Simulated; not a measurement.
Runs of the program on GdP. The structure is cubic, space group Fm-3m (No. 225). The conventional cell has a = 5.740 Å, b = 5.740 Å, c = 5.740 Å, α = 90.00°, β = 90.00°, γ = 90.00°. Gd (site symmetry m-3m) is surrounded by 6 P at 2.87 Å. Around P (site symmetry m-3m) lie 6 Gd at 2.87 Å. The cell comes from a database or a generator and needn't be the stable form of this composition.

```tsv
level	gap on the mesh (eV)	pressure (GPa)	moment (μB)	relaxed volume (Å³/atom)
PBEsol+D3(BJ)-ATM	none	0.0	6.97	21.81
PBEsol	none	0.0	6.97	(a)
PBEsol+D4	none	0.0	6.97	22.17
PBEsol+D3(BJ)	none	0.0	6.97	21.69
```

Alike in all rows: task relaxation of cell and atoms; potentials or basis built-in PAW; spin collinear, ferromagnetic start; cell relaxed; k mesh 8 × 8 × 8; cutoff (eV) 420; smearing fermi-dirac 0.05 eV.

**Question.** Estimate the missing entries.

**Answer.** (a) 22.58.

Caveats: the plane-wave basis is chosen anew once the cell has moved, so the energies of steps on either side of that aren't comparable; spin-orbit coupling is left out, which moves the levels of the heavy elements; a cell with one magnetic atom can't hold antiferromagnetic order, which such compounds often take; without U or exact exchange the f levels are misplaced, which can shift volumes; the PAW data sets come from PBE, with cores solved anew for the run's functional, which leaves a small shift of forces and pressure; pairwise dispersion overbinds metals, which lowers pressure and volume (some runs).

A k mesh can miss the band edges, and the runs leave out spin-orbit coupling on Gd.

A gap of «none» marks a metal or a gap under the smearing width.

Cost: 4 timed runs behind this (inputs of 2 atoms) took 11 to 13 s of wall time each, on 2 threads of Arm Neoverse V1. For example: PBEsol cell relaxation, 11 s; PBEsol+D3(BJ) cell relaxation, 13 s; PBEsol+D4 cell relaxation, 13 s. Launch command: `dft run input.yaml --threads 2 --pin off --max-ram 5632MiB --backend cpu --events-out ev --progress --plain --runs-dir out`. The times give a sense of scale, and aren't a controlled comparison. The hosts were shared with other jobs. The program was a development build.
